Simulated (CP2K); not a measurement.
## TiC: atomic charges with vdW-DF-cx

The system is TiC.

```xyz
2
Lattice="3.0628 0.0000 0.0000 1.5314 2.6525 0.0000 1.5314 0.8842 2.5008" Properties=species:S:1:pos:R:3 pbc="T T T"
Ti    0.0000    0.0000    0.0000
C     3.0628    1.7683    1.2504
```

The cell is a database's computed one.

```json
{
  "Program": "CP2K 2026.2",
  "Task": "atomic charges",
  "Functional": "vdW-DF-cx",
  "Potentials or basis": "POTENTIAL_UZH Ti GTH-PBE-q12, C GTH-PBE-q4; TZVP-MOLOPT-PBE-GTH basis",
  "Density cutoff": "9184 eV",
  "k mesh": "11 × 11 × 11",
  "Occupations": "fermi-dirac, width 0.05 eV",
  "Spin": "no spin polarisation",
  "SCF solver": "diagonalisation with k points",
  "Quickstep method": "GPW",
  "EPS_DEFAULT": "1.0E-10",
  "EPS_SCF": "1.0E-6",
  "MAX_SCF": "100",
  "SCF_GUESS": "ATOMIC",
  "k points reduced by the point group": "yes",
  "Mesh centred on Gamma": "yes",
  "CHOLESKY": "OFF",
  "EPS_EIGVAL": "1.0E-7",
  "MIXING METHOD": "BROYDEN_MIXING",
  "MIXING ALPHA": "0.4",
  "NBUFFER": "8",
  "NGRIDS": "5",
  "Basis sets": "Ti TZVP-MOLOPT-PBE-GTH-q12, C TZVP-MOLOPT-PBE-GTH-q4",
  "Potentials": "Ti GTH-PBE-q12 of POTENTIAL_UZH, C GTH-PBE-q4 of POTENTIAL_UZH",
  "ADDED_MOS": "[13]",
  "Hirshfeld SHAPE_FUNCTION": "GAUSSIAN",
  "VORONOI_RADII": "VDW",
  "REL_CUTOFF (Ry)": "60 Ry",
  "MIXING BETA (1/bohr)": "1.5 1/bohr",
  "CUTOFF of the grids": "675 Ry",
  "Cutoff of the non-local correlation (Ry)": "300"
}
```

| Property | Result |
| --- | --- |
| Pressure | -3.8 GPa |
| Band gap on the k mesh | none (metal or under the smearing width) |
| Mulliken charges | Ti +0.04; C -0.04 e |
| Hirshfeld charges | Ti -1.05; C +1.05 e |
| Voronoi charges | Ti +0.79; C -0.79 e |

Levels at points of the mesh, in eV from the Fermi level:
```
           k point  band 5  band 6  band 7  band 8  band 9  band 10  band 11  band 12
(0.00, 0.00, 0.00)  -12.46    0.62    0.62    0.62    1.62     1.62     1.62     1.65
```

It took 110 s on 1 thread of Intel(R) Xeon(R) Platinum 8488C (Sapphire Rapids) (shared host), peak memory 0.43 GiB.

Caveat: Hirshfeld charges from Gaussian shapes aren't those from atomic densities; Mulliken charges move with the basis; the potentials were made for another functional, which shifts forces and pressure; the basis of atomic orbitals isn't converged, which shifts pressures, moduli and gaps.
